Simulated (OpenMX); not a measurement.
# TiPd (P1) in OpenMX: convergence with criterion

Aim: find how far criterion must go before the results for TiPd settle, at LDA. This setting moves, with any that are tied to it; all else stays.

Everything below comes from runs of OpenMX 3.8.5. Logs are shortened: lines on timing, memory, paths and dates and some standing lists are left out, and cuts for length are marked.

### 1 The cell of the first run

The typed cell holds 2 atoms: a = 3.180 Å, b = 3.180 Å, c = 3.180 Å, α = 90.00°, β = 90.00°, γ = 90.00°.

The cell isn't the ideal one: atoms moved at random, drawn with an rms of 0.05 Å.

### 2 With criterion 1.0e-3

TiPd.dat reads:

```
System.CurrrentDirectory             ./
System.Name                          TiPd
DATA.PATH                            ./DFT_DATA13
level.of.stdout                      1
level.of.fileout                     1
Species.Number                       2
<Definition.of.Atomic.Species
  Pd  Pd7.0-s3p2d1           Pd_CA13
  Ti  Ti7.0-s2p2d1           Ti_CA13
Definition.of.Atomic.Species>

Atoms.Number                         2
Atoms.SpeciesAndCoordinates.Unit     FRAC
<Atoms.SpeciesAndCoordinates
    1  Pd   -0.0070110000   -0.0010340000    0.0070500000   8.000  8.000
    2  Ti    0.5070540000    0.4970120000    0.5010160000   6.000  6.000
Atoms.SpeciesAndCoordinates>

Atoms.UnitVectors.Unit               Ang
<Atoms.UnitVectors
     3.1800000000    0.0000000000    0.0000000000
     0.0000000000    3.1800000000    0.0000000000
     0.0000000000    0.0000000000    3.1800000000
Atoms.UnitVectors>

scf.XcType                           LDA
scf.SpinPolarization                 off
scf.ElectronicTemperature            580.226
scf.energycutoff                     400.0
scf.maxIter                          100
scf.EigenvalueSolver                 band
scf.Kgrid                            7 7 7
scf.Mixing.Type                      rmm-diisk
scf.Init.Mixing.Weight               0.05
scf.Min.Mixing.Weight                0.001
scf.Max.Mixing.Weight                0.3
scf.Mixing.History                   25
scf.Mixing.StartPulay                8
scf.criterion                        1.0e-3
scf.stress.tensor                    on
MD.Type                              nomd
```

Potentials or basis: OpenMX 2013 LDA set, Pd7.0-s3p2d1, Ti7.0-s2p2d1, grid cutoff 400 Ry.

Run with:

```sh
$ openmx TiPd.dat -nt 1 > TiPd.std
```

TiPd.out:

```text
Required cutoff energy (Ryd) for 3D-grids = 400.0000
      Used cutoff energy (Ryd) for 3D-grids = 437.2883, 437.2883, 437.2883
  Num. of grids of a-, b-, and c-axes = 40, 40, 40

  Num.Grid1.    40
  Num.Grid2.    40
  Num.Grid3.    40

  Cell_Volume =    217.009060754030 (Bohr^3)
  GridVol     =      0.003390766574 (Bohr^3)
  Cell vectors (bohr) of the grid cell (gtv)
    gtv_a =  0.150233216092,  0.000000000000,  0.000000000000
    gtv_b =  0.000000000000,  0.150233216092,  0.000000000000
    gtv_c =  0.000000000000,  0.000000000000,  0.150233216092
    |gtv_a| =  0.150233216092
    |gtv_b| =  0.150233216092
    |gtv_c| =  0.150233216092

***********************************************************

***********************************************************
                  SCF history at MD= 1
***********************************************************

   SCF=   1  NormRD=  1.000000000000  Uele= -29.240951326461
   SCF=   2  NormRD=  1.702363802807  Uele= -29.413263263923
   SCF=   3  NormRD=  1.646669071820  Uele= -29.448751381481
   SCF=   4  NormRD=  0.969616876810  Uele= -29.986823841898
   SCF=   5  NormRD=  0.472067828395  Uele= -30.406650894568
   SCF=   6  NormRD=  0.228584501837  Uele= -30.620950024803
   SCF=   7  NormRD=  0.158245850286  Uele= -30.680272050677
   SCF=   8  NormRD=  0.095883146629  Uele= -30.728853863070
   SCF=   9  NormRD=  0.105816150415  Uele= -30.742012271402
   SCF=  10  NormRD=  0.011057700803  Uele= -30.742315819739
   SCF=  11  NormRD=  0.000807787113  Uele= -30.742128024862

***********************************************************
        Total energy (Hartree) at MD = 1
***********************************************************

  Uele.        -30.742128024862

  Ukin.         65.268996960804
  UH0.       -2331.962854516863
  UH1.           0.022878430518
  Una.         -68.142191045993
  Unl.          -2.097948135987
  Uxc0.        -11.645033501536
  Uxc1.        -11.645033501536
  Ucore.      2202.256975971234
  Uhub.          0.000000000000
  Ucs.           0.000000000000
  Uzs.           0.000000000000
  Uzo.           0.000000000000
  Uef.           0.000000000000
  UvdW           0.000000000000
  Utot.       -157.944209339360

  Note:
[... 19 lines left out ...]
  (see also PRB 72, 045121(2005) for the energy contributions)

  Chemical potential (Hartree)      -0.222406324351

***********************************************************
           Eigenvalues (Hartree) of SCF KS-eq.
***********************************************************

   Chemical Potential (Hatree) =  -0.22240632435083
   Number of States            =  27.99999999999991
   Eigenvalues
              Up-spin           Down-spin

   kloop=0
   k1=  -0.42857 k2=  -0.42857 k3=  -0.42857

    1   -2.32773528491293  -2.32773528491293
    2   -2.09500976036833  -2.09500976036833
    3   -2.09489922738012  -2.09489922738012
    4   -2.09484224803479  -2.09484224803479
    5   -1.46646372659856  -1.46646372659856
    6   -1.46643660078636  -1.46643660078636
[... 13 lines left out ...]
   20    0.06576133955753   0.06576133955753
   21    0.06595686169369   0.06595686169369
   [... 6 higher levels ...]

   kloop=1
   k1=  -0.42857 k2=  -0.42857 k3=  -0.28571

    1   -2.32795226703503  -2.32795226703503
    2   -2.09466328003829  -2.09466328003829
    3   -2.09455447570331  -2.09455447570331
    4   -2.09379158758591  -2.09379158758591
    5   -1.46640519548017  -1.46640519548017
    6   -1.46633661635783  -1.46633661635783
[... 13 lines left out ...]
   20    0.07122259005041   0.07122259005041
   21    0.10502659959093   0.10502659959093
   [... 6 higher levels ...]

   [... 169 further k-points ...]

   kloop=171
   k1=   0.00000 k2=  -0.00000 k3=   0.00000

    1   -2.32917023491808  -2.32917023491808
    2   -2.09115280698748  -2.09115280698748
    3   -2.09113268549287  -2.09113268549287
    4   -2.09108396206265  -2.09108396206265
    5   -1.46113530544352  -1.46113530544352
    6   -1.46112311614850  -1.46112311614850
[... 13 lines left out ...]
   20    0.10317837557569   0.10317837557569
   21    0.10377445120213   0.10377445120213
   [... 6 higher levels ...]

***********************************************************
                   Mulliken populations
***********************************************************

  Total spin moment (muB)   0.000000000

                    Up spin      Down spin     Sum           Diff
      1   Pd      8.165660997  8.165660997  16.331321994   0.000000000
      2   Ti      5.834339003  5.834339003  11.668678006   0.000000000

 Sum of MulP: up   =    14.00000 down          =    14.00000
              total=    28.00000 ideal(neutral)=    28.00000

  Decomposed Mulliken populations

    1   Pd          Up spin      Down spin     Sum           Diff
            multiple
  s           0    0.394875402  0.394875402   0.789750803   0.000000000
   sum over m      0.394875402  0.394875402   0.789750803   0.000000000
  s           1    0.022758565  0.022758565   0.045517130   0.000000000
   sum over m      0.022758565  0.022758565   0.045517130   0.000000000
  s           2    0.007886581  0.007886581   0.015773162   0.000000000
   sum over m      0.007886581  0.007886581   0.015773162   0.000000000
   sum over m+mul  0.425520547  0.425520547   0.851041095   0.000000000
  px          0    0.996267460  0.996267460   1.992534920   0.000000000
  py          0    0.996253110  0.996253110   1.992506220   0.000000000
  pz          0    0.996255622  0.996255622   1.992511243   0.000000000
   sum over m      2.988776191  2.988776191   5.977552383   0.000000000
  px          1    0.056760535  0.056760535   0.113521070   0.000000000
  py          1    0.056766563  0.056766563   0.113533126   0.000000000
  pz          1    0.056766557  0.056766557   0.113533113   0.000000000
   sum over m      0.170293654  0.170293654   0.340587309   0.000000000
   sum over m+mul  3.159069846  3.159069846   6.318139692   0.000000000
  d3z^2-r^2   0    0.924782311  0.924782311   1.849564621   0.000000000
  dx^2-y^2    0    0.924890351  0.924890351   1.849780701   0.000000000
  dxy         0    0.910485052  0.910485052   1.820970103   0.000000000
  dxz         0    0.910499195  0.910499195   1.820998390   0.000000000
  dyz         0    0.910413695  0.910413695   1.820827391   0.000000000
   sum over m      4.581070604  4.581070604   9.162141207   0.000000000
   sum over m+mul  4.581070604  4.581070604   9.162141207   0.000000000

    2   Ti          Up spin      Down spin     Sum           Diff
            multiple
  s           0    0.993414308  0.993414308   1.986828616   0.000000000
   sum over m      0.993414308  0.993414308   1.986828616   0.000000000
  s           1    0.307609527  0.307609527   0.615219055   0.000000000
   sum over m      0.307609527  0.307609527   0.615219055   0.000000000
   sum over m+mul  1.301023836  1.301023836   2.602047671   0.000000000
  px          0    0.989197867  0.989197867   1.978395735   0.000000000
  py          0    0.989171582  0.989171582   1.978343164   0.000000000
  pz          0    0.989175207  0.989175207   1.978350415   0.000000000
   sum over m      2.967544657  2.967544657   5.935089314   0.000000000
  px          1    0.052386737  0.052386737   0.104773475   0.000000000
  py          1    0.051954500  0.051954500   0.103909000   0.000000000
  pz          1    0.052029076  0.052029076   0.104058151   0.000000000
   sum over m      0.156370313  0.156370313   0.312740626   0.000000000
   sum over m+mul  3.123914970  3.123914970   6.247829940   0.000000000
  d3z^2-r^2   0    0.244859307  0.244859307   0.489718614   0.000000000
  dx^2-y^2    0    0.245124203  0.245124203   0.490248406   0.000000000
  dxy         0    0.306412798  0.306412798   0.612825597   0.000000000
  dxz         0    0.306372787  0.306372787   0.612745574   0.000000000
  dyz         0    0.306631102  0.306631102   0.613262204   0.000000000
   sum over m      1.409400197  1.409400197   2.818800395   0.000000000
   sum over m+mul  1.409400197  1.409400197   2.818800395   0.000000000

***********************************************************
       xyz-coordinates (Ang) and forces (Hartree/Bohr)
***********************************************************

<coordinates.forces
  2
    1    Pd     3.15771   3.17671   0.02242   0.002390947120 -0.000318220568 -0.001001025100
    2    Ti     1.61243   1.58050   1.59323  -0.002457608266  0.000335775444  0.001068806343
coordinates.forces>

***********************************************************
       Fractional coordinates of the final structure
***********************************************************

     1     Pd     0.99298900000000   0.99896600000000   0.00705000000000
     2     Ti     0.50705400000000   0.49701200000000   0.50101600000000
```

TiPd.std:

```text
*******************************************************
 Welcome to OpenMX   Ver. 3.8.5
 Copyright (C), 2002-2014, T. Ozaki
 OpenMX comes with ABSOLUTELY NO WARRANTY.
 This is free software, and you are welcome to
 redistribute it under the constitution of the GNU-GPL.
*******************************************************
[... 218 lines left out ...]
  Uzs   =       0.000000000000
  Uzo   =       0.000000000000
  Uef   =       0.000000000000
  UvdW  =       0.000000000000
  Utot  =    -157.944209339360

*******************************************************
             MD or geometry opt. at MD = 1
*******************************************************

outputting data on grids to files...

The calculation was normally finished.
```

Wall time 99 s (1 thread of Intel Xeon Platinum 8488C (Sapphire Rapids), shared host); peak memory 0.66 GiB.

Results:

- Free energy: -4297.9024 eV
- Pressure: -13.1 GPa
- Largest force: 0.139 eV/Å
- Band gap on the k mesh: none (metal or under the smearing width)
- Mulliken charges: Pd -0.33; Ti +0.33 e

### 3 With criterion 1.0e-4

Edit TiPd.dat of step 2 so:

```diff
@@ -38,3 +38,3 @@
 scf.Mixing.StartPulay                8
-scf.criterion                        1.0e-3
+scf.criterion                        1.0e-4
 scf.stress.tensor                    on
```

Potentials or basis: OpenMX 2013 LDA set, Pd7.0-s3p2d1, Ti7.0-s2p2d1, grid cutoff 400 Ry.

Run with:

```sh
$ openmx TiPd.dat -nt 1 > TiPd.std
```

Run time: 1.7 min. Hardware: 1 thread of Intel Xeon Platinum 8488C (Sapphire Rapids), shared host; peak memory 0.66 GiB.

Results:

```
Free energy            : -4297.9026 eV
Pressure               : -13.1 GPa
Largest force          : 0.138 eV/Å
Band gap on the k mesh : none (metal or under the smearing width)
Mulliken charges       : Pd -0.33; Ti +0.33 e
```

### 4 With criterion 1.0e-5

Edit TiPd.dat of step 3 so:

```diff
@@ -38,3 +38,3 @@
 scf.Mixing.StartPulay                8
-scf.criterion                        1.0e-4
+scf.criterion                        1.0e-5
 scf.stress.tensor                    on
```

Run with:

```sh
$ openmx TiPd.dat -nt 1 > TiPd.std
```

It took 1.8 min on 1 thread of Intel Xeon Platinum 8488C (Sapphire Rapids), shared host; peak memory 0.66 GiB.

What came out:

| Property | Result |
| --- | --- |
| Free energy | -4297.9026 eV |
| Pressure | -13.1 GPa |
| Largest force | 0.138 eV/Å |
| Band gap on the k mesh | none (metal or under the smearing width) |
| Mulliken charges | Pd -0.33; Ti +0.33 e |

### 5 With criterion 1.0e-6

Edit TiPd.dat of step 4 so:

```diff
@@ -38,3 +38,3 @@
 scf.Mixing.StartPulay                8
-scf.criterion                        1.0e-5
+scf.criterion                        1.0e-6
 scf.stress.tensor                    on
```

Run with:

```sh
$ openmx TiPd.dat -nt 1 > TiPd.std
```

Run time: 1.9 min. Hardware: 1 thread of Intel Xeon Platinum 8488C (Sapphire Rapids), shared host; peak memory 0.66 GiB.

Results:

| Quantity | Value |
| --- | --- |
| Free energy | -4297.9031 eV |
| Pressure | -13.1 GPa |
| Largest force | 0.138 eV/Å |
| Band gap on the k mesh | none (metal or under the smearing width) |
| Mulliken charges | Pd -0.33; Ti +0.33 e |

### 6 With criterion 1.0e-7

Edit TiPd.dat of step 5 so:

```diff
@@ -38,3 +38,3 @@
 scf.Mixing.StartPulay                8
-scf.criterion                        1.0e-6
+scf.criterion                        1.0e-7
 scf.stress.tensor                    on
```

Potentials or basis: OpenMX 2013 LDA set, Pd7.0-s3p2d1, Ti7.0-s2p2d1, grid cutoff 400 Ry.

Run with:

```sh
$ openmx TiPd.dat -nt 1 > TiPd.std
```

Wall time 1.9 min (1 thread of Intel Xeon Platinum 8488C (Sapphire Rapids), shared host); peak memory 0.66 GiB.

What came out:

```
Free energy            : -4297.9031 eV
Pressure               : -13.1 GPa
Largest force          : 0.138 eV/Å
Band gap on the k mesh : none (metal or under the smearing width)
Mulliken charges       : Pd -0.33; Ti +0.33 e
```

### 7 With criterion 1.0e-8

Edit TiPd.dat of step 6 so:

```diff
@@ -38,3 +38,3 @@
 scf.Mixing.StartPulay                8
-scf.criterion                        1.0e-7
+scf.criterion                        1.0e-8
 scf.stress.tensor                    on
```

Run with:

```sh
$ openmx TiPd.dat -nt 1 > TiPd.std
```

Wall time 2 min (1 thread of Intel Xeon Platinum 8488C (Sapphire Rapids), shared host); peak memory 0.66 GiB.

Results:

* Free energy: -4297.9031 eV
* Pressure: -13.1 GPa
* Largest force: 0.138 eV/Å
* Band gap on the k mesh: none (metal or under the smearing width)
* Mulliken charges: Pd -0.33; Ti +0.33 e

### 8 With criterion 1.0e-9

Edit TiPd.dat of step 7 so:

```diff
@@ -38,3 +38,3 @@
 scf.Mixing.StartPulay                8
-scf.criterion                        1.0e-8
+scf.criterion                        1.0e-9
 scf.stress.tensor                    on
```

Run with:

```sh
$ openmx TiPd.dat -nt 1 > TiPd.std
```

Run time: 2 min. Hardware: 1 thread of Intel Xeon Platinum 8488C (Sapphire Rapids), shared host; peak memory 0.66 GiB.

Results:

* Free energy: -4297.9031 eV
* Pressure: -13.1 GPa
* Largest force: 0.138 eV/Å
* Band gap on the k mesh: none (metal or under the smearing width)
* Mulliken charges: Pd -0.33; Ti +0.33 e

### 9 With criterion 1.0e-10

Edit TiPd.dat of step 8 so:

```diff
@@ -38,3 +38,3 @@
 scf.Mixing.StartPulay                8
-scf.criterion                        1.0e-9
+scf.criterion                        1.0e-10
 scf.stress.tensor                    on
```

Potentials or basis: OpenMX 2013 LDA set, Pd7.0-s3p2d1, Ti7.0-s2p2d1, grid cutoff 400 Ry.

Run with:

```sh
$ openmx TiPd.dat -nt 1 > TiPd.std
```

Run time: 2.1 min. Hardware: 1 thread of Intel Xeon Platinum 8488C (Sapphire Rapids), shared host; peak memory 0.66 GiB.

Results (log left out):

```
Free energy            : -4297.9031 eV
Pressure               : -13.1 GPa
Largest force          : 0.138 eV/Å
Band gap on the k mesh : none (metal or under the smearing width)
Mulliken charges       : Pd -0.33; Ti +0.33 e
```

### 10 The series at a glance

| criterion | energy less the tightest run, at zero smearing (meV/atom) | SCF cycles | CPU time (s) | peak memory (GiB) |
| --- | --- | --- | --- | --- |
| 1.0e-3 | 0.34 | 11 | 99 | 0.66 |
| 1.0e-4 | 0.26 | 12 | 100 | 0.66 |
| 1.0e-5 | 0.26 | 12 | 110 | 0.66 |
| 1.0e-6 | 0.00 | 15 | 120 | 0.66 |
| 1.0e-7 | 0.00 | 16 | 110 | 0.66 |
| 1.0e-8 | 0.00 | 19 | 120 | 0.66 |
| 1.0e-9 | 0.00 | 20 | 120 | 0.66 |
| 1.0e-10 | 0.00 | 21 | 120 | 0.66 |

Against the tightest run, the energy stays within 1 meV/atom from 1.0e-3 on. The tightest run that finished is the yardstick and may itself not be fully converged.

Caveats: the transition metal has a single d function, too few for pressures, volumes and moments; the basis of atomic orbitals isn't converged, which shifts pressures, moduli and gaps.
